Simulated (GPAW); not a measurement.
The system is PbF2 (Fluorocronite).

```
Pb F
1.0
     0.00000    2.96366    2.96366
     2.96366    0.00000    2.96366
     2.96366    2.96366    0.00000
Pb F
1 2
Cartesian
  0.0000 0.0000 0.0000
  4.4455 4.4455 4.4455
  1.4818 1.4818 1.4818
```

* Program: GPAW 26.7.0
* Task: relaxation of cell and atoms
* Functional: PBEsol
* Dispersion: D3(BJ)
* Potentials or basis: PAW data sets generated in the run's folder for this functional
* Cutoff: 800 eV
* Basis: pw
* k mesh: 8 × 8 × 8
* Occupations: fermi-dirac, width 0.05 eV
* Spin: no spin polarisation

At the start: pressure -3.8 GPa; volume 17.35 Å³/atom.

Problem. How do energy, volume and symmetry change on relaxing?

Solution. Over 4 steps the energy falls by 4.1 meV/atom and the volume is 16.50 Å³/atom (-4.9 %); space group Fm-3m (No. 225, to 0.05 Å).

The path:
| step | energy change (eV) | largest force (eV/Å) | pressure (GPa) | volume (Å³) |
| --- | --- | --- | --- | --- |
| 1 | 0.0000 | 0.0000 | -3.81 | 52.06 |
| 2 | -0.0046 | 0.0000 | -3.42 | 51.75 |
| 3 | -0.0106 | 0.0000 | 0.29 | 49.31 |
| 4 | -0.0123 | 0.0000 | -0.02 | 49.49 |

Final structure:
```xyz
3
Lattice="0.0000 2.9140 2.9140 2.9140 0.0000 2.9140 2.9140 2.9140 0.0000" Properties=species:S:1:pos:R:3 pbc="T T T"
Pb    0.0000    0.0000    0.0000
F     4.3711    4.3711    4.3711
F     1.4570    1.4570    1.4570
```

Caveat: the real-space grid changes only in steps as the cell moves.

Time and hardware: the PBEsol+D3(BJ) cell relaxation behind this (3 atoms in its input) took 2.5 min (wall time) on one thread of Arm Neoverse V1. The host was shared with other jobs.
